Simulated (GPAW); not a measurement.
Input of a GPAW 26.7.0 run:

Contents of run.py:

```python
from ase import Atoms
from ase.filters import FrechetCellFilter
from ase.io import write
from ase.optimize import BFGS
from ase.units import GPa
from gpaw import GPAW, PW, setup_paths

setup_paths.insert(0, '.')

atoms = Atoms(['Au', 'In', 'In'],
              cell=[[0.0, 3.251, 3.251],
                    [3.251, 0.0, 3.251],
                    [3.251, 3.251, 0.0]],
              scaled_positions=[[0.0, 0.0, 0.0],
                                [0.75, 0.75, 0.75],
                                [0.25, 0.25, 0.25]],
              pbc=True)

calc = GPAW(mode=PW(600),
            xc='PBEsol',
            kpts={'size': (7, 7, 7), 'gamma': True},
            occupations={'name': 'fermi-dirac', 'width': 0.05},
            nbands=32,
            convergence={'density': 1e-05, 'forces': 0.0001},
            maxiter=150,
            txt='gpaw.txt')
atoms.calc = calc
opt = BFGS(FrechetCellFilter(atoms, scalar_pressure=10 * GPa), trajectory='relax.traj', logfile='-')
done = opt.run(fmax=0.02, steps=60)
calc.write('gs.gpw')
write('result.traj', atoms)
print('Converged:', done)
print('Cell:', atoms.cell.cellpar().round(4))
print('Volume:', round(atoms.get_volume(), 4))
print(atoms.get_scaled_positions().round(5))
```

Potentials or basis: PAW data sets generated in the run's folder for this functional, pw.

The run is started by

```console
$ gpaw-setup -f PBEsol Au In
$ OMP_NUM_THREADS=1 python run.py
```

Problem. What does it give for the space group after relaxing (to 0.05 Å)?

Solution. Fm-3m (No. 225).

Problem. Predict the relaxed cell.

Solution. a = 4.460 Å, b = 4.460 Å, c = 4.460 Å, α = 60.00°, β = 60.00°, γ = 60.00°.

Final structure:
```
Au In
1.0
     0.00000    3.15358    3.15358
     3.15358    0.00000    3.15358
     3.15358    3.15358    0.00000
Au In
1 2
Cartesian
  0.0000 0.0000 0.0000
  4.7304 4.7304 4.7304
  1.5768 1.5768 1.5768
```

Caveat: with these Cu and Au data sets, volumes or pressures lay over 1.5 % or 2 GPa off other programs in two to four cells of ten; the real-space grid changes only in steps as the cell moves. Spin-orbit coupling is left out, which matters for the levels of Au.

Run time: the PBEsol cell relaxation behind this (3 atoms in its input) needed 2.7 min of wall time on one thread of Arm Neoverse V1. The host was shared with other jobs, which can slow a run.
